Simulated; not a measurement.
A relaxation computed with an electronic-structure code, from input to last step.

```yaml
crystal:
  lattice:
    - [1.4493437996, -3.8860044317, 0.0]
    - [1.4493437996, 3.8860044317, 0.0]
    - [0.0, 0.0, 2.8899167231]
  atoms:
    - { symbol: Cr, position: [0.8545700571, 0.1454299429, 0.75] }
    - { symbol: Cr, position: [0.1454299429, 0.8545700571, 0.25] }
    - { symbol: B, position: [0.5646173018, 0.4353826982, 0.75] }
    - { symbol: B, position: [0.4353826982, 0.5646173018, 0.25] }
basis:
  ecutwfc: 420
kpoints:
  mp_grid: { grid: [16, 16, 14] }
hamiltonian:
  xc: pbe
scf:
  occupations: { method: gaussian, width: 0.1 }
output:
  forces: true
  stress: true
  eigenvalues: true
relax:
  adjacent_minimum: "off"
  f_tol: 0.008
  max_steps: 50
  cell: { stress_tol: 0.08, p_target: 8.0 }
```

```bash
dft run input.yaml --threads 1 --pin off --max-ram 2560MiB --backend cpu --events-out ev --progress --plain --runs-dir out
```

Method: DFT PBE, scalar-relativistic, plane waves, PAW.

Of 4 frames 3 are shown, positions in Å and forces in eV/Å; the SCF threshold varies from step to step. Steps run on the plane waves of an earlier cell, with a Pulay correction in the pressure. The basis is chosen afresh for the last frame, the zero of the energies, and at times for earlier ones too; energy and pressure step there, also at an unchanged geometry. The relaxation lowers the enthalpy F + PV at the target pressure, so the free energy itself can rise. Spin polarisation was left out; whether the Cr atoms would carry moments isn't shown by this run.

```xyz
4
Lattice="1.4493 -3.8860 0.0000 1.4493 3.8860 0.0000 0.0000 0.0000 2.8899" Properties=species:S:1:pos:R:3:forces:R:3 pbc="T T T" step=1 free_energy_over_end_meV_per_atom=0.15 pressure_GPa=8.18
Cr    1.4493   -2.7557    2.1674    0.0000    0.0525    0.0000
Cr    1.4493    2.7557    0.7225    0.0000   -0.0525    0.0000
B     1.4493   -0.5022    2.1674    0.0000   -0.0416    0.0000
B     1.4493    0.5022    0.7225    0.0000    0.0416    0.0000
4
Lattice="1.4486 -3.8871 0.0000 1.4486 3.8871 0.0000 0.0000 0.0000 2.8906" Properties=species:S:1:pos:R:3:forces:R:3 pbc="T T T" step=2 free_energy_over_end_meV_per_atom=0.10 pressure_GPa=8.11
Cr    1.4486   -2.7554    2.1680    0.0000    0.0234    0.0000
Cr    1.4486    2.7554    0.7227    0.0000   -0.0234    0.0000
B     1.4486   -0.5027    2.1680    0.0000   -0.0255    0.0000
B     1.4486    0.5027    0.7227    0.0000    0.0255    0.0000
4
Lattice="1.4485 -3.8881 0.0000 1.4485 3.8881 0.0000 0.0000 0.0000 2.8908" Properties=species:S:1:pos:R:3:forces:R:3 pbc="T T T" step=4 free_energy_over_end_meV_per_atom=0.00 pressure_GPa=7.99
Cr    1.4485   -2.7553    2.1681    0.0000   -0.0028    0.0000
Cr    1.4485    2.7553    0.7227    0.0000    0.0028    0.0000
B     1.4485   -0.5036    2.1681    0.0000   -0.0053    0.0000
B     1.4485    0.5036    0.7227    0.0000    0.0053    0.0000
```

The run took 35 s on 1 thread of AMD EPYC 9R45 96-Core Processor (Zen 5), on a shared host, peak memory 0.69 GiB.